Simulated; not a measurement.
# ZrZnN$_{2}$: consecutive steps of a trajectory

These are results of an electronic-structure code, DFT PBE, scalar-relativistic, plane waves, PAW, not measurements. Settings: plane waves to 420 eV, k-mesh 2×2×2 (shifted by 0.5, 0.5, 0.5 steps), Fermi–Dirac smearing 0.22 eV. The mesh is coarse. No spin polarisation.

16 atoms, starting at 1.10 times the perfect crystal's volume (space group P3m1, the cell as given, not relaxed at this level); Langevin thermostat and barostat at 2600 K (friction 0.005 fs⁻¹), target pressure 0 GPa; 51 steps of 4 fs. The run is short and not equilibrated. The steps keep the starting cell's plane waves. The time step is on the long side.

Positions in Å, velocities in 0.01 Å/fs, forces in eV/Å; dE is the potential energy from the first frame shown.

```xyz
16
Lattice="-1.6909 -2.9288 -5.4442 -1.6909 -2.9288 5.4442 -3.3819 5.8575 0.0000" Properties=species:S:1:pos:R:3:v100:R:3:forces:R:3 pbc="T T T" time_fs=68.00 dE_eV=0.0000 T_K=1694
Zr   -3.3402   -0.1607   -5.6265    0.1890   -0.2173   -0.0601    0.3281    0.1423   -0.6315
Zr   -1.6696   -3.0820   -5.2252    0.6121   -0.1747   -0.0212   -0.9117   -0.3389   -2.2924
Zr   -3.5384    0.2328    0.2523   -0.3697   -0.2662    0.2663    3.0193   -1.9854   -0.5846
Zr   -1.7411   -2.8399   -0.2077   -0.0126   -0.3757   -1.0019    0.5021   -0.0816    0.5819
Zn   -4.6807    0.5002   -2.9491   -0.1179   -0.1304    1.0127   -0.5799    0.5561    0.4683
Zn   -2.8700   -1.9682   -3.0058    0.7646    0.0355   -0.3009   -0.9030   -0.1318    0.3790
Zn   -5.2054    0.9447    2.3853    0.2184   -0.1553    0.0900    0.2942    0.3110    0.7181
Zn   -3.1141   -2.0507    2.4377   -0.2000    0.1714    0.2016    0.1074    0.2912    0.7760
N    -1.7513   -1.0654    1.2936    0.8162   -1.7461   -1.8866    0.6498   -0.0101   -0.2876
N    -3.3877    2.1070    1.0510   -0.8571    1.0402   -1.3432   -0.2533   -0.1316    1.6231
N    -3.4090   -3.8516    1.1699   -0.9740   -0.6456   -0.5018    0.1906   -0.2192    1.6226
N    -5.0003   -0.8465    1.3528    0.9776   -0.0717   -0.5441   -0.4181   -0.9175    1.0934
N    -4.9534    0.6815   -1.0147   -0.7968   -0.2807   -2.0569   -1.0928    1.3451   -1.3396
N    -3.4179   -2.3790   -1.2558   -1.9189   -0.9455    1.1227   -0.1533    1.1982   -0.4078
N    -3.5469    4.0149   -1.1427    0.5091   -0.1302    0.1409    1.0024   -0.5533    0.3260
N    -1.4945    0.8550   -0.8433   -0.5972    1.0427   -0.7263   -1.7818    0.5256   -2.0448
16
Lattice="-1.6909 -2.9287 -5.4440 -1.6909 -2.9287 5.4440 -3.3817 5.8573 0.0000" Properties=species:S:1:pos:R:3:v100:R:3:forces:R:3 pbc="T T T" time_fs=72.00 dE_eV=0.1954 T_K=1528
Zr   -3.3320   -0.1666   -5.6304    0.1891   -0.0777   -0.1314   -0.8693    0.1948    0.0990
Zr   -1.6467   -3.0899   -5.2252    0.5194   -0.2252    0.0004   -1.4970   -0.2754   -2.7148
Zr   -3.5495    0.2191    0.2619   -0.1969   -0.4017    0.1932    2.7752   -1.2027   -1.5582
Zr   -1.7414   -2.8539   -0.2469   -0.0043   -0.3247   -0.9565    0.6407    0.1188    0.6924
Zn   -4.6846    0.4941   -2.9093   -0.0879   -0.1861    0.9324   -0.5333    0.1358   -0.9694
Zn   -2.8419   -1.9687   -3.0118    0.6229   -0.0689    0.0253   -1.3172   -0.3324    1.3012
Zn   -5.1940    0.9411    2.3886    0.3436   -0.0242    0.0767    0.3211    0.3851    0.7118
Zn   -3.1245   -2.0433    2.4503   -0.3184    0.1945    0.4250    0.2544    0.2885    0.5810
N    -1.7227   -1.1296    1.2154    0.5452   -1.4029   -1.9690    0.1450    0.4319    0.1083
N    -3.4176    2.1448    1.0048   -0.6632    0.7560   -0.9089   -0.3978   -0.8372    2.0040
N    -3.4444   -3.8861    1.1596   -0.7415   -1.0854   -0.0043    0.6402   -0.2178    1.6599
N    -4.9672   -0.8575    1.3390    0.6142   -0.4472   -0.1437   -0.7900   -0.6634    1.0867
N    -4.9829    0.6787   -1.1012   -0.5870    0.1096   -1.9364   -0.3778    1.1298    1.0871
N    -3.4938   -2.4057   -1.2098   -1.6509   -0.2824    0.9193    1.5362    2.0324   -2.2696
N    -3.5188    4.0003   -1.1389    0.8414   -0.5649    0.0039    0.6606   -0.3802    0.0074
N    -1.5293    0.9066   -0.8908   -1.0684    1.3547   -1.6213   -1.1912   -0.8081   -1.8271
16
Lattice="-1.6908 -2.9286 -5.4439 -1.6908 -2.9286 5.4439 -3.3816 5.8572 0.0000" Properties=species:S:1:pos:R:3:v100:R:3:forces:R:3 pbc="T T T" time_fs=76.00 dE_eV=0.7667 T_K=1517
Zr   -3.3220   -0.1690   -5.6373    0.2807   -0.0467   -0.1950   -2.2251    0.0077    1.1063
Zr   -1.6291   -3.0963   -5.2266    0.3546   -0.0997   -0.0811   -1.7849   -0.3212   -2.9394
Zr   -3.5551    0.2016    0.2688   -0.0934   -0.4603    0.1420    2.5633   -0.5535   -2.1626
Zr   -1.7436   -2.8674   -0.2882   -0.1007   -0.3513   -1.1067    0.8352    0.2392    0.7244
Zn   -4.6886    0.4880   -2.8765   -0.1094   -0.1328    0.6456   -0.2437   -0.3026   -2.9929
Zn   -2.8161   -1.9747   -3.0079    0.6527   -0.2360    0.1810   -1.6539   -0.4199    1.7686
Zn   -5.1809    0.9403    2.3957    0.3045   -0.0106    0.2769    0.3508    0.4241    0.5447
Zn   -3.1414   -2.0305    2.4702   -0.5310    0.4411    0.5627    0.3751    0.2537    0.1676
N    -1.7009   -1.1819    1.1422    0.4764   -1.1574   -1.6495   -0.3291    0.8562    0.3964
N    -3.4456    2.1745    0.9768   -0.7525    0.6368   -0.4742   -0.4581   -1.5253    2.1264
N    -3.4685   -3.9291    1.1689   -0.4187   -1.0531    0.4107    0.9640   -0.0834    1.2442
N    -4.9543   -0.8813    1.3364    0.0115   -0.6957   -0.0193   -0.9175   -0.3252    0.8474
N    -5.0137    0.6951   -1.1778   -0.9346    0.7053   -1.5029   -0.1801    1.0925    3.9338
N    -3.5616   -2.4088   -1.1888   -1.4993    0.2215   -0.0333    3.2803    2.7130   -3.4442
N    -3.4756    3.9847   -1.1426    1.2512   -0.1927   -0.1959    0.2223   -0.2595   -0.0227
N    -1.5718    0.9581   -0.9691   -1.0030    1.0884   -2.2237   -0.7987   -1.7957   -1.2981
16
Lattice="-1.6907 -2.9285 -5.4436 -1.6907 -2.9285 5.4436 -3.3815 5.8569 0.0000" Properties=species:S:1:pos:R:3:v100:R:3:forces:R:3 pbc="T T T" time_fs=80.00 dE_eV=1.1068 T_K=1406
Zr   -3.3137   -0.1698   -5.6425    0.1196    0.0033   -0.0767   -2.5606   -0.2227    1.3389
Zr   -1.6155   -3.0981   -5.2320    0.3182    0.0012   -0.2008   -1.8609   -0.4368   -2.9214
Zr   -3.5579    0.1843    0.2740   -0.0530   -0.3983    0.1142    2.4323   -0.2318   -2.4132
Zr   -1.7432   -2.8822   -0.3281    0.1188   -0.3898   -0.8900    1.0473    0.3994    0.7220
Zn   -4.6910    0.4839   -2.8537   -0.0107   -0.0769    0.4441    0.0447   -0.6398   -4.3184
Zn   -2.7930   -1.9842   -2.9962    0.4873   -0.2437    0.3998   -1.9544   -0.4680    2.0046
Zn   -5.1686    0.9386    2.4095    0.3008   -0.0704    0.4114    0.3655    0.4443    0.2673
Zn   -3.1647   -2.0070    2.4942   -0.6350    0.7256    0.6160    0.5081    0.1536   -0.7803
N    -1.6804   -1.2167    1.0752    0.4843   -0.5420   -1.6605   -0.7576    1.1594    0.6528
N    -3.4751    2.1894    0.9604   -0.7045    0.0558   -0.3495   -0.2814   -1.9313    2.0944
N    -3.4870   -3.9687    1.1992   -0.4835   -0.8899    0.9887    1.1912    0.2408    0.3832
N    -4.9577   -0.9076    1.3380   -0.1826   -0.5837    0.0646   -0.8274   -0.0375    0.5711
N    -5.0547    0.7300   -1.2143   -1.1237    1.0444   -0.1011   -0.1852    1.1191    5.5758
N    -3.5928   -2.3775   -1.2105   -0.0171    1.3250   -1.0322    3.6588    2.6166   -3.2691
N    -3.4219    3.9824   -1.1471    1.3707    0.0752   -0.0171   -0.1861   -0.3153    0.0947
N    -1.6215    0.9926   -1.0633   -1.4608    0.6304   -2.3058   -0.6342   -1.8499   -0.0027
16
Lattice="-1.6907 -2.9284 -5.4435 -1.6907 -2.9284 5.4435 -3.3814 5.8568 0.0000" Properties=species:S:1:pos:R:3:v100:R:3:forces:R:3 pbc="T T T" time_fs=84.00 dE_eV=0.9006 T_K=1679
Zr   -3.3110   -0.1685   -5.6457    0.0283    0.0607   -0.1063   -1.6243   -0.2166    0.3126
Zr   -1.6057   -3.0997   -5.2431    0.1729   -0.0805   -0.3494   -1.8137   -0.4220   -2.6445
Zr   -3.5573    0.1647    0.2789    0.0753   -0.5824    0.1257    2.3825   -0.1561   -2.5051
Zr   -1.7375   -2.8941   -0.3634    0.1665   -0.2085   -0.8732    1.1766    0.5082    0.7109
Zn   -4.6910    0.4766   -2.8406    0.0019   -0.2917    0.2311   -0.0734   -0.6209   -3.5630
Zn   -2.7767   -1.9981   -2.9774    0.3259   -0.4544    0.5303   -1.9766   -0.3560    1.7088
Zn   -5.1532    0.9378    2.4299    0.4620    0.0275    0.5969    0.3358    0.4555   -0.1420
Zn   -3.1894   -1.9769    2.5161   -0.5996    0.7765    0.4298    0.6786   -0.0135   -2.4808
N    -1.6606   -1.2413    1.0044    0.4592   -0.6569   -1.8307   -1.0939    1.3875    1.0320
N    -3.5061    2.1785    0.9542   -0.7883   -0.5935    0.0359    0.1571   -1.9256    2.0471
N    -3.5042   -3.9930    1.2406   -0.3612   -0.2869    0.9460    1.3310    0.5482   -0.5968
N    -4.9646   -0.9348    1.3388   -0.1526   -0.7559   -0.0494   -0.7209    0.1050    0.3846
N    -5.1001    0.7827   -1.1887   -1.1136    1.5431    1.2337    0.1083    0.7511    4.4999
N    -3.5697   -2.3073   -1.2738    0.9510    2.0209   -1.8681    2.0807    1.4672   -1.3527
N    -3.3655    3.9822   -1.1488    1.4212   -0.0974   -0.0443   -0.3709   -0.4283    0.2672
N    -1.6754    1.0018   -1.1539   -1.2306   -0.0647   -1.9079   -0.5768   -1.0836    2.3216
16
Lattice="-1.6908 -2.9285 -5.4437 -1.6908 -2.9285 5.4437 -3.3815 5.8570 0.0000" Properties=species:S:1:pos:R:3:v100:R:3:forces:R:3 pbc="T T T" time_fs=88.00 dE_eV=0.9005 T_K=1767
Zr   -3.3119   -0.1627   -5.6510   -0.0497    0.2295   -0.1719   -0.7684   -0.2367   -0.6083
Zr   -1.6019   -3.1046   -5.2612    0.0224   -0.1556   -0.5369   -1.7048   -0.2278   -2.0823
Zr   -3.5534    0.1415    0.2841    0.1264   -0.5734    0.1381    2.3010   -0.1422   -2.4898
Zr   -1.7269   -2.9023   -0.3964    0.3694   -0.1920   -0.7787    1.1670    0.5887    0.7925
Zn   -4.6911    0.4673   -2.8382   -0.0107   -0.1616   -0.0509   -0.4320   -0.2985   -1.7998
Zn   -2.7644   -2.0152   -2.9539    0.3109   -0.3837    0.6067   -1.3718    0.0204    0.2277
Zn   -5.1351    0.9400    2.4497    0.4503    0.0863    0.3746    0.2640    0.4927   -0.6329
Zn   -3.2130   -1.9438    2.5264   -0.5661    0.8756    0.0246    0.8958   -0.1585   -4.3012
N    -1.6538   -1.2653    0.9405   -0.1468   -0.5109   -1.3090   -1.3021    1.6230    1.4368
N    -3.5419    2.1438    0.9660   -0.9241   -1.1032    0.5352    0.6576   -1.6211    1.9431
N    -3.5059   -4.0067    1.2807    0.2702   -0.3719    0.9572    1.2576    0.6808   -1.3449
N    -4.9722   -0.9689    1.3447   -0.2070   -0.9398    0.3148   -0.6468    0.1759    0.1873
N    -5.1519    0.8488   -1.1145   -1.3860    1.6367    2.1288    0.6886   -0.1629    1.9599
N    -3.5197   -2.2182   -1.3512    1.2655    2.2609   -1.6077   -0.0243    0.1681    1.5009
N    -3.3121    3.9832   -1.1484    1.2502    0.1244    0.0961   -0.3922   -0.5733    0.4617
N    -1.7335    0.9986   -1.2215   -1.6734    0.0081   -1.1342   -0.5891   -0.3286    4.7495
16
Lattice="-1.6910 -2.9289 -5.4445 -1.6910 -2.9289 5.4445 -3.3820 5.8579 0.0000" Properties=species:S:1:pos:R:3:v100:R:3:forces:R:3 pbc="T T T" time_fs=92.00 dE_eV=1.2191 T_K=1834
Zr   -3.3150   -0.1538   -5.6568   -0.0666    0.2145   -0.0807   -0.2700   -0.2463   -0.8277
Zr   -1.6041   -3.1117   -5.2850   -0.1199   -0.1703   -0.5943   -1.6074    0.0628   -1.2547
Zr   -3.5426    0.1205    0.2874    0.4357   -0.4792    0.0260    2.1945   -0.2133   -2.3895
Zr   -1.7085   -2.9105   -0.4243    0.5573   -0.1927   -0.6031    0.9624    0.9305    1.0626
Zn   -4.6930    0.4588   -2.8432   -0.0544   -0.2608   -0.1449   -0.6278    0.0053   -0.5951
Zn   -2.7552   -2.0337   -2.9248    0.2072   -0.5173    0.7854   -0.0916    0.4078   -2.6178
Zn   -5.1171    0.9417    2.4640    0.4876   -0.0089    0.3143    0.1839    0.5502   -0.9935
Zn   -3.2329   -1.9094    2.5209   -0.4058    0.8546   -0.3135    0.9169   -0.2557   -4.1994
N    -1.6649   -1.2679    0.8919   -0.4121    0.3924   -1.0795   -1.4392    1.6471    1.7959
N    -3.5796    2.0916    0.9994   -0.8928   -1.4469    1.1099    0.9776   -1.0747    1.8150
N    -3.4920   -4.0233    1.3147    0.4236   -0.4212    0.6833    1.0462    0.7302   -1.6980
N    -4.9836   -1.0123    1.3566   -0.3167   -1.2144    0.2398   -0.5839    0.2362   -0.0221
N    -5.2024    0.9176   -1.0216   -1.0400    1.6376    2.2178    1.1110   -1.3054   -0.2576
N    -3.4673   -2.1198   -1.4124    1.0951    2.5498   -0.9635   -2.0902   -0.7419    4.9703
N    -3.2771    3.9850   -1.1380    0.5418   -0.0901    0.4239   -0.2892   -0.7492    0.4179
N    -1.8109    0.9953   -1.2310   -2.1526   -0.1334    0.6758   -0.3932    0.0163    4.7937
```

**Question.** What is the next frame? The thermostat's random kicks make it one of many possible.

**Answer.**
```xyz
16
Lattice="-1.6915 -2.9298 -5.4461 -1.6915 -2.9298 5.4461 -3.3830 5.8595 0.0000" Properties=species:S:1:pos:R:3:v100:R:3:forces:R:3 pbc="T T T" time_fs=96.00 dE_eV=1.3768 T_K=2009
Zr   -3.3183   -0.1465   -5.6643   -0.0435    0.1551   -0.2041    0.1652   -0.1176   -0.5191
Zr   -1.6081   -3.1216   -5.3122   -0.0550   -0.2761   -0.6760   -1.4786    0.3441   -0.3828
Zr   -3.5180    0.1047    0.2888    0.8422   -0.3200    0.0396    1.9532   -0.5186   -2.2936
Zr   -1.6823   -2.9178   -0.4466    0.7701   -0.1226   -0.4968    0.5665    1.3015    1.5443
Zn   -4.6984    0.4504   -2.8529   -0.1455   -0.1604   -0.2851   -0.5925    0.1495   -0.1029
Zn   -2.7480   -2.0541   -2.9002    0.2184   -0.4714    0.4226    0.8000    0.4015   -4.6987
Zn   -5.0984    0.9422    2.4779    0.5142    0.0199    0.3348    0.1159    0.5933   -1.2964
Zn   -3.2483   -1.8757    2.5045   -0.3271    0.8524   -0.4905    0.5565   -0.4280   -2.4363
N    -1.6892   -1.2411    0.8545   -0.7875    0.9227   -0.7618   -1.4675    1.3197    2.0929
N    -3.6104    2.0235    1.0598   -0.5940   -1.8871    1.8727    0.9769   -0.3294    1.6267
N    -3.4684   -4.0399    1.3350    0.7666   -0.3586    0.3267    0.7776    0.6779   -1.5893
N    -5.0034   -1.0706    1.3636   -0.5960   -1.6726    0.0791   -0.5081    0.3064   -0.1266
N    -5.2485    0.9585   -0.9363   -1.1658    0.2995    1.8642    1.3229   -1.9818   -1.6879
N    -3.4326   -2.0159   -1.4232    0.5424    2.6343    0.7166   -3.1470   -1.0441    6.9622
N    -3.2598    3.9675   -1.1194    0.3838   -0.8512    0.5000   -0.1808   -0.8206    0.2414
N    -1.8915    0.9853   -1.1806   -1.7773   -0.3628    1.5661    0.1398    0.1461    2.6664
```

Wall time of the runs with 16 atoms in the input: PBE single point, 2.5 s; PBE dynamics run, 2.3 min. They ran on 4 threads (processor not recorded). Launch command: `dft run input.yaml --threads 4 --pin off --max-ram 5120MiB --backend cpu --events-out ev --progress --plain --runs-dir out`. Each time covers all that its run computed. The program was a development build.
